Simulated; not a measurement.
# YbMn2Sb2 (P-3m1): a series of runs, part 2 of 2

**5. Single point, PBEsol, collinear spin, random start**

input.yaml

```yaml
crystal:
  lattice:
    - [4.522, 0.0, 0.0]
    - [-2.261, 3.9161668759, 0.0]
    - [0.0, 0.0, 7.439]
  atoms:
    - { symbol: Yb, position: [0.0, 0.0, 0.0], spin: -0.47 }
    - { symbol: Sb, position: [0.6666666667, 0.3333333333, 0.74] }
    - { symbol: Sb, position: [0.3333333333, 0.6666666667, 0.26] }
    - { symbol: Mn, position: [0.6666666667, 0.3333333333, 0.38], spin: 1.09 }
    - { symbol: Mn, position: [0.3333333333, 0.6666666667, 0.62], spin: -0.64 }
hamiltonian:
  xc: pbesol
  pseudopotentials: { kind: paw }
magnetization:
  spin_polarized: true
kpoints:
  mp_grid: { grid: [5, 5, 3] }
scf:
  occupations: { method: fermi_dirac, width: 0.05 }
output:
  forces: true
  stress: true
  eigenvalues: true
```

Potentials or basis: built-in PAW.

Command:

```
$ dft run input.yaml --threads 2 --pin off --max-ram 5632MiB --backend cpu --events-out ev --progress --plain --runs-dir out
```

Standard output:

```text
Warning: RAYON_NUM_THREADS=2 ignored (pool sized by the plan → 2); use --threads N
Engine: dft, aarch64-unknown-linux-gnu
Pseudopotentials: kind: paw
Pseudopotential: Yb, paw, valence charge 24, recommended cutoff 420 eV (normal), Yb.paw
Pseudopotential: Sb, paw, valence charge 15, recommended cutoff 420 eV (normal), Sb.paw
Pseudopotential: Mn, paw, valence charge 15, recommended cutoff 420 eV (normal), Mn.paw
Functional definition: PBEsol
  exchange = pbesol_x
  correlation = pbesol_c
Crystal: 5 atoms, lattice volume = 131.737 Å³
Basis set: ecut = 420 eV, 2563 PW (Γ), exchange–correlation on 64×64×100 points (8 copies of the dense FFT grid, shifted against one another)
Bands: 52, of which v1, the nominal top of the filled ones, is band 42 counted from 1 (41 counted from 0)
Symmetry: 6 space group operations
Space group: P3m1 (ITA 156), of the structure as read, at distance tolerance 5.1e-5 Å
Magnetic group: BNS 156.49 (UNI 1279), of the structure as read, at distance tolerance 5.1e-5 Å
k-points: 12 of 75 (time reversal used)
Non-local potential: Yb, projectors of the file, l = 0: 3, l = 1: 2, l = 2: 2, l = 3: 3
Non-local potential: Sb, projectors of the file, l = 0: 2, l = 1: 2, l = 2: 2, l = 3: 2
Non-local potential: Mn, projectors of the file, l = 0: 3, l = 1: 2, l = 2: 3, l = 3: 1
PAW form: soft (Blöchl's): semilocal exchange-correlation on the pseudo side does not see the compensation charge
PAW frozen core: Yb, regenerated for the run's functional, and the local potential with it (the file was generated under x = pbe(κ = 0.804, μ = 0.2195149727645171), c = pbe(β = 0.06672455060314922))
PAW frozen core: Sb, regenerated for the run's functional, and the local potential with it (the file was generated under x = pbe(κ = 0.804, μ = 0.2195149727645171), c = pbe(β = 0.06672455060314922))
PAW frozen core: Mn, regenerated for the run's functional, and the local potential with it (the file was generated under x = pbe(κ = 0.804, μ = 0.2195149727645171), c = pbe(β = 0.06672455060314922))
PAW one-centre angular grid: Yb, 590 points (default); XC on 64 Gauss nodes
PAW one-centre angular grid: Sb, 590 points (default); XC on 64 Gauss nodes
PAW one-centre angular grid: Mn, 590 points (default); XC on 64 Gauss nodes
Initial density: superposition of atomic densities (chi_scale 0.1, normalization cell)
Starting moments: Σ|m| = 2.2 μB on 3 of 5 sites
Initial wavefunctions: pseudopotential atomic-orbital guess
Functional: x = pbesol(κ = 0.804, μ = 0.12345679012345678), c = pbesol(β = 0.046)
iter 1 solved again at ethr=1.37e-3 eV; its pass at ethr=3.10e-3 eV (dr2=1.15e0 eV) is discarded
SCF iter   1: F=—  HF=-34232.518404 eV  |F-HF|=—  |Δ(HF+E_count)|=         —  Δρ=1.33e-1 (↑1.33e-1 ↓1.33e-1)  dr2=1.15e0  dr2_m=2.12e1  M=-0.175 μB ∫|m|=8.169 μB  β_m=0.30  ethr=1.37e-3  ⟨swp⟩=1.8  Hψ=6743  notcnv=0
[... 14 lines left out ...]
SCF iter  13: F=—  HF=-34230.948439 eV  |F-HF|=—  |Δ(HF+E_count)|=   8.25e-6  Δρ=1.70e-5 (↑1.70e-5 ↓1.53e-5)  dr2=1.52e-6  dr2_m=2.14e-8  M=-0.000 μB ∫|m|=8.570 μB  β_m=0.96  ethr=2.10e-8  ⟨swp⟩=2.9  Hψ=2273  notcnv=0  defer=42
SCF iter  14: F=—  HF=-34230.948439 eV  |F-HF|=—  |Δ(HF+E_count)|=   9.07e-9  Δρ=8.92e-6 (↑8.15e-6 ↓8.92e-6)  dr2=4.60e-7  dr2_m=1.17e-9  M=0.000 μB ∫|m|=8.570 μB  β_m=0.80  ethr=1.81e-9  ⟨swp⟩=2.5  Hψ=2258  notcnv=0  defer=42
SCF iter  15: F=—  HF=-34230.948439 eV  |F-HF|=—  |Δ(HF+E_count)|=   2.33e-7  Δρ=3.72e-6 (↑3.72e-6 ↓3.72e-6)  dr2=1.20e-7  dr2_m=1.03e-9  M=0.000 μB ∫|m|=8.570 μB  β_m=0.90  ethr=5.47e-10  ⟨swp⟩=2.2  Hψ=2234  notcnv=0  defer=42
SCF iter  16: F=—  HF=-34230.948439 eV  |F-HF|=—  |Δ(HF+E_count)|=   1.95e-8  Δρ=1.49e-6 (↑1.49e-6 ↓8.29e-7)  dr2=1.33e-8  dr2_m=3.05e-10  M=-0.000 μB ∫|m|=8.570 μB  β_m=0.95  ethr=1.42e-10  ⟨swp⟩=2.0  Hψ=1690  notcnv=0  defer=42
SCF iter  17: F=—  HF=-34230.948439 eV  |F-HF|=—  |Δ(HF+E_count)|=   6.77e-9  Δρ=1.30e-6 (↑1.30e-6 ↓8.71e-7)  dr2=7.14e-9  dr2_m=1.08e-10  M=-0.000 μB ∫|m|=8.570 μB  β_m=0.78  ethr=1.58e-11  ⟨swp⟩=2.0  Hψ=2142  notcnv=0  defer=42
SCF iter  18: F=-34230.948439 eV  HF=-34230.948439 eV  |F-HF|=2.01e-9  |Δ(HF+E_count)|=  6.18e-10  Δρ=5.61e-7 (↑5.27e-7 ↓5.61e-7)  dr2=1.70e-9  dr2_m=2.45e-11  M=0.000 μB ∫|m|=8.570 μB  ethr=8.50e-12  ⟨swp⟩=11.6  Hψ=5961  notcnv=0
SCF 1 converged in 18 iterations: F = -34230.948439 eV  dr2 = 1.70e-9
SCF converged after 18 iterations
Magnetization: 0.0000 μB (42.0000 up, 42.0000 down)
Absolute magnetization: 8.5844 μB (∫|ρ↑−ρ↓|, with the PAW one-centre terms)
Spin contamination: 4.3160 ħ² per cell (⟨S²⟩ above its minimum at these occupations)
Per-site moments (μB) at R_I (Å): [(-5.410423705293823e-8, 1.3402796532230294), (0.0020540638631658757, 1.1046915), (-0.0020547877917687315, 1.1046915000000002), (3.8209410991750654, 1.1046915), (-3.8209378756328802, 1.1046915000000002)]
Free energy (F): -34230.948439 eV
Harris-Foulkes:  -34230.948439 eV  (|F-HF|=2.01e-9)
Internal energy: -34230.924694 eV  (E = F + TS)
E sigma→0 (E₀):  -34230.936567 eV
Entropy (-TS):   -0.023745 eV (-4.749 meV/atom)
Fermi energy:    10.413310 eV
--- Per-component energies (eV) ---
  E_band       = -939.351973
  E_kinetic    = 1370.128055
  E_local      = -14309.030628  (includes V_loc(G=0)·N_el)
  E_nonlocal   = 1790.085668
  E_hartree    = 6190.682623
  E_xc         = -656.853197
  E_vxc        = -678.496148  (∫ρ·V_xc dr)
  E_paw        = -18792.208987  (= ΣΔE_a)
  E_vpaw       = -1493.400788  (= ΣTr[D̂ρ^β])
  E_aug_tail   = -0.000021  (compensation charges beyond the density's cutoff)
  E_ewald      = -9825.860417
  E_core_change = 2.132209  (= ΣΔE_core)
  E_smearing   = -0.023745  (= −TS)
  E_closure    = 0.000000  (closes the sum)
  Σ components = -34230.948439   (vs F -34230.948439, Δ=0.00e0)
--- Forces (eV/Å), atoms counted from 1 ---
  atom   1  Yb     0.00000000     0.00000000    -0.00000233
  atom   2  Sb     0.00000000     0.00000000     0.06698385
  atom   3  Sb     0.00000000     0.00000000    -0.06697962
  atom   4  Mn     0.00000000     0.00000000     0.09604550
  atom   5  Mn     0.00000000     0.00000000    -0.09604643
  max |Σ_I F_I| component: 9.78e-7 eV/Å
--- Stress (GPa, compression-positive) ---
       -4.969470       0.000000       0.000000
        0.000000      -4.969470       0.000000
        0.000000       0.000000      -5.308464
  P = ⅓ Tr σ = -5.0825 GPa (-50.825 kbar)
--- Band table (eV; the first three rows and the last of 24) ---
  k-point 0 ↑: bands = ["-70.8489", "-66.7892", "-41.1866", "-39.7798", "-39.7798", "-39.6129", "-35.7382", "-35.7286", "-35.7286", "-18.0655", "-18.0655", "-18.0621", "-18.0621", "-18.0582", "-18.0480", "-18.0359", "-18.0359", "-18.0344", "-18.0344", "-13.5852", "-13.5487", "-13.5487", "-0.0973", "1.0256", "5.6130", "6.7966", "6.7966", "7.2107", "7.3995", "7.3995", "8.6580", "8.6580", "9.6869", "9.9769", "9.9769", "10.0683", "10.0921", "10.0921", "10.1323", "10.1840", "10.5430", "10.5430", "11.0988", "11.0988", "11.9290", "12.2141", "12.5652", "12.7377", "12.7377", "13.0354", "13.0354", "13.4201"]
  k-point 1 ↑: bands = ["-70.8489", "-66.7892", "-41.1866", "-39.7798", "-39.7798", "-39.6129", "-35.7382", "-35.7286", "-35.7286", "-18.0657", "-18.0657", "-18.0618", "-18.0618", "-18.0582", "-18.0479", "-18.0357", "-18.0357", "-18.0345", "-18.0345", "-13.5852", "-13.5487", "-13.5487", "0.1076", "0.7054", "6.0559", "6.7870", "6.7870", "7.2207", "7.3891", "7.3891", "8.7542", "8.7542", "9.0374", "9.9892", "9.9892", "10.0779", "10.0909", "10.0909", "10.1323", "10.1400", "10.3431", "10.3431", "11.2125", "11.2125", "11.4012", "12.3674", "12.3674", "12.5521", "13.0206", "13.2477", "13.2477", "14.2529"]
  k-point 2 ↑: bands = ["-70.8489", "-66.7892", "-41.1864", "-39.7799", "-39.7799", "-39.6128", "-35.7382", "-35.7288", "-35.7287", "-18.0659", "-18.0651", "-18.0625", "-18.0616", "-18.0577", "-18.0475", "-18.0361", "-18.0358", "-18.0345", "-18.0338", "-13.5814", "-13.5626", "-13.5517", "0.1768", "1.1184", "5.9564", "6.5771", "6.8916", "7.0570", "7.3718", "7.3916", "8.0122", "8.6042", "9.0779", "9.5573", "9.7953", "10.0721", "10.0959", "10.0959", "10.1179", "10.1280", "10.1796", "10.2008", "10.6158", "11.1676", "11.5971", "12.1148", "12.1578", "12.5968", "12.9373", "13.8523", "14.0547", "14.3126"]
  k-point 11 ↓: bands = ["-70.8489", "-66.7892", "-41.1861", "-39.7801", "-39.7800", "-39.6128", "-35.7381", "-35.7289", "-35.7288", "-18.0663", "-18.0646", "-18.0626", "-18.0615", "-18.0566", "-18.0465", "-18.0361", "-18.0355", "-18.0344", "-18.0335", "-13.5840", "-13.5731", "-13.5663", "1.0426", "1.2228", "5.7996", "6.1337", "6.8012", "7.1018", "7.3211", "7.4976", "7.7485", "7.9361", "8.3015", "8.7051", "8.9941", "10.0721", "10.0836", "10.0907", "10.0957", "10.0988", "10.1176", "10.1253", "10.7781", "10.9524", "11.1656", "11.4023", "11.6942", "13.0486", "13.5805", "13.8151", "14.1564", "14.6702"]
```

Run time: 26 s. Hardware: 2 threads of Arm Neoverse V1, shared host; peak memory 0.5 GiB.

Results:

```yaml
Free_energy: -34230.9484 eV
Pressure: -5.1 GPa
Largest_force: 0.096 eV/Å
Band_gap_on_the_k_mesh: none (metal or under the smearing width)
Net_moment: 0.00 μB per cell
Absolute_moment: 8.58 μB per cell
Site_moments: Yb -0.00; Sb +0.00, -0.00; Mn +3.82, -3.82 μB
```

Forces in eV/Å, atoms in the order of the input:
```
Yb   0.000  0.000  0.000
Sb   0.000  0.000  0.067
Sb   0.000  0.000 -0.067
Mn   0.000  0.000  0.096
Mn   0.000  0.000 -0.096
```

Levels at points of the mesh, in eV from the Fermi level:
Spin up:
```
           k point  band 38  band 39  band 40  band 41  band 42  band 43  band 44  band 45  band 46  band 47
(0.00, 0.00, 0.00)    -0.32    -0.28    -0.23     0.13     0.13     0.69     0.69     1.52     1.80     2.15
```
Spin down:
```csv
k point,band 40,band 41,band 42,band 43,band 44,band 45
"(0.00, 0.00, 0.00)",-0.23,0.13,0.13,0.69,0.69,1.52
```

Caveat: spin-orbit coupling is left out, which moves the levels of the heavy elements; without U or exact exchange the f levels are misplaced, which can close gaps and shift moments and volumes; the PAW data sets come from PBE, with cores solved anew for the run's functional, which leaves a small shift of forces and pressure. The state reached can hang on the start; a lower one may exist.

**6. The runs side by side**

| spin | gap on the mesh (eV) | pressure (GPa) | moment (μB) | largest force (eV/Å) |
| --- | --- | --- | --- | --- |
| collinear, antiferromagnetic start | none | -5.1 | 0.00 | 0.10 |
| collinear, ferrimagnetic start | none | -5.1 | 0.00 | 0.10 |
| collinear, random start | none | -5.1 | 0.00 | 0.10 |

Alike in all rows: task single point; level PBEsol; potentials or basis built-in PAW; cell as given; k mesh 5 × 5 × 3; cutoff (eV) 420; smearing fermi-dirac 0.05 eV.

Every run on the cell as given and a fine mesh finds a metal.

Caveats: spin-orbit coupling is left out, which moves the levels of the heavy elements; without U or exact exchange the f levels are misplaced, which can close gaps and shift moments and volumes; the PAW data sets come from PBE, with cores solved anew for the run's functional, which leaves a small shift of forces and pressure.

Total energies depend on the potentials used, so only differences within one code and one set of settings carry meaning.
